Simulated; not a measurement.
MnSe: the effect of fixed moment

Crystal: MnSe.

```
Se Mn
1.0
     0.00000    2.73429    2.73429
     2.73429    0.00000    2.73429
     2.73429    2.73429    0.00000
Se Mn
1 1
Direct
  0.50000 0.50000 0.50000
  0.00000 0.00000 0.00000
```

The cell is a database's computed one.

Alike in all runs:

* Program: an electronic-structure code
* Task: single point
* Functional: PBE
* Potentials or basis: built-in PAW
* Cutoff: 420 eV (not typed: the program's choice for these potentials)
* k mesh: 7 × 7 × 7
* Occupations: fermi-dirac, width 0.05 eV

```csv
fixed moment,spin,starting moments,energy over the lowest run (meV/atom),pressure (GPa)
0,"collinear spin, program default start",-,?,?
1,"collinear spin, ferromagnetic start","[0.0, 1.0] μB",863.8,-12.8
2,"collinear spin, ferromagnetic start","[0.0, 2.0] μB",683.0,-14.1
3,"collinear spin, ferromagnetic start","[0.0, 3.0] μB",386.3,-12.7
4,"collinear spin, ferromagnetic start","[0.0, 4.0] μB",82.9,-7.6
5,"collinear spin, ferromagnetic start","[0.0, 5.0] μB",0.0,0.4
6,"collinear spin, ferromagnetic start","[0.0, 6.0] μB",1117.5,10.2
8,"collinear spin, ferromagnetic start","[0.0, 8.0] μB",4356.1,33.0
```

What does the run with fixed moment 0 give?

Energy over the lowest run 1141.8 meV/atom; pressure -18.2 GPa.

Worked out: A parabola through the other rows of the energy over the lowest run, of slope -1440 meV/atom per unit of fixed moment there, extrapolates to 2444.9 meV/atom, against the run's 1141.8. A parabola through the other rows of the pressure, of slope -3.46 GPa per unit of fixed moment there, extrapolates to -11.3 GPa, against the run's -18.2.

Caveats: the total moment is fixed, so each spin has its own Fermi level; the thresholds are loose for stress; a cell with one magnetic atom can't hold antiferromagnetic order, which such compounds often take (some runs); the pressure on the cell as given is tens of GPa (some runs).

Cost: 8 timed runs behind this (PBE single point; inputs of 2 atoms) took 1.1 to 2.9 s of wall time each (median 2.2 s), on 2 threads of Arm Neoverse V1. Launch command: `dft run input.yaml --threads 2 --pin off --max-ram 5632MiB --backend cpu --events-out ev --progress --plain --runs-dir out`. The hosts were shared, and the program was a development build.
